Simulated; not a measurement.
**TeRh: computed DOS**

```cif
data_structure
_symmetry_space_group_name_H-M 'P 1'
_symmetry_Int_Tables_number 1
_cell_length_a 3.9900
_cell_length_b 3.9900
_cell_length_c 5.6600
_cell_angle_alpha 90.000
_cell_angle_beta 90.000
_cell_angle_gamma 120.000
_cell_volume 78.04
loop_
_atom_site_label
_atom_site_type_symbol
_atom_site_fract_x
_atom_site_fract_y
_atom_site_fract_z
_atom_site_occupancy
Te1 Te 0.33333 0.66667 0.25000 1
Te2 Te 0.66667 0.33333 0.75000 1
Rh1 Rh 0.00000 0.00000 0.00000 1
Rh2 Rh 0.00000 0.00000 0.50000 1
```

The runs use the primitive cell with vectors (3.990, 0.000, 0.000), (-1.995, 3.455, 0.000), (0.000, 0.000, 5.660) Å, to which the k mesh refers.

The cell comes from COD entry 9008916, which wasn't checked; take it as a given geometry.

No spin–orbit coupling, which matters for the heavy atoms here.

Level of theory: DFT, PBE, all-electron LAPW, scalar-relativistic.

The runs use a Γ-centred 10×10×6 k mesh, Fermi–Dirac smearing of 0.03 eV, basis error target 1 meV/atom, no spin polarisation.

States per eV and cell, averaged over 0.4 eV, from -13.0 to 6.8 eV, with energies (bin centres) from the Fermi level; empty bins are left out. The partial columns, the largest 3 alone, are projections on Löwdin-orthogonalised atomic shells (those that the program's projection atoms carry: the occupied ones and, for some elements, an empty d or f shell; other empty shells have no column), summed over atoms of an element. Weights on diffuse s and p shells depend on that basis and aren't pure angular character.

```
E (eV)  total  Rh 4d  Te 5p  Te 5s
 -12.9   1.15   0.03   0.05   0.81
 -12.5   2.19   0.11   0.08   1.74
 -12.1   4.45   0.45   0.08   3.74
 -11.7   1.01   0.09   0.01   0.88
  -6.9   0.86   0.16   0.53   0.02
  -6.5   2.75   0.50   1.79   0.05
  -6.1   3.05   0.73   1.98   0.07
  -5.7   2.28   0.79   1.31   0.05
  -5.3   3.53   1.64   1.71   0.04
  -4.9   3.80   1.77   1.83   0.03
  -4.5   4.15   2.01   1.97   0.04
  -4.1   5.68   3.09   2.38   0.05
  -3.7   4.23   2.13   1.92   0.04
  -3.3   2.40   1.83   0.51   0.01
  -2.9   2.30   2.09   0.14   0.00
  -2.5   3.44   3.28   0.06   0.00
  -2.1   7.96   7.38   0.28   0.03
  -1.7   6.58   5.90   0.41   0.07
  -1.3   4.01   3.36   0.44   0.07
  -0.9   3.53   2.39   0.89   0.10
  -0.5   2.54   1.56   0.78   0.09
  -0.1   2.13   1.28   0.61   0.14
   0.3   3.30   1.79   1.09   0.25
   0.7   1.50   0.69   0.64   0.08
   1.1   2.08   0.86   0.95   0.11
   1.5   2.58   0.98   1.30   0.08
   1.9   2.33   0.84   1.21   0.04
   2.3   2.34   0.76   1.30   0.02
   2.7   0.61   0.20   0.36   0.00
   3.1   0.08   0.02   0.03   0.00
   3.5   0.27   0.02   0.05   0.01
   3.9   0.81   0.05   0.12   0.01
   4.3   1.66   0.10   0.22   0.02
   4.7   2.21   0.12   0.33   0.03
   5.1   2.51   0.11   0.37   0.06
   5.5   1.73   0.06   0.22   0.08
   5.9   1.60   0.05   0.17   0.05
   6.3   2.66   0.07   0.21   0.06
   6.7   2.55   0.06   0.17   0.03
```

Question: Which of the resolved shells contributes most within 0.3 eV of the Fermi level?

Answer: Rh 4d, with 58 % of all states there; Te 5p follows with 30 %.

Question: Where is the centre of the filled Rh 4d states between -14 eV and the top of the filled states?

Answer: -2.91 eV from the Fermi level.

Time and hardware: the run behind this (4 atoms in its input) took 96 s of wall time on one thread (processor not recorded). The program was a development build.
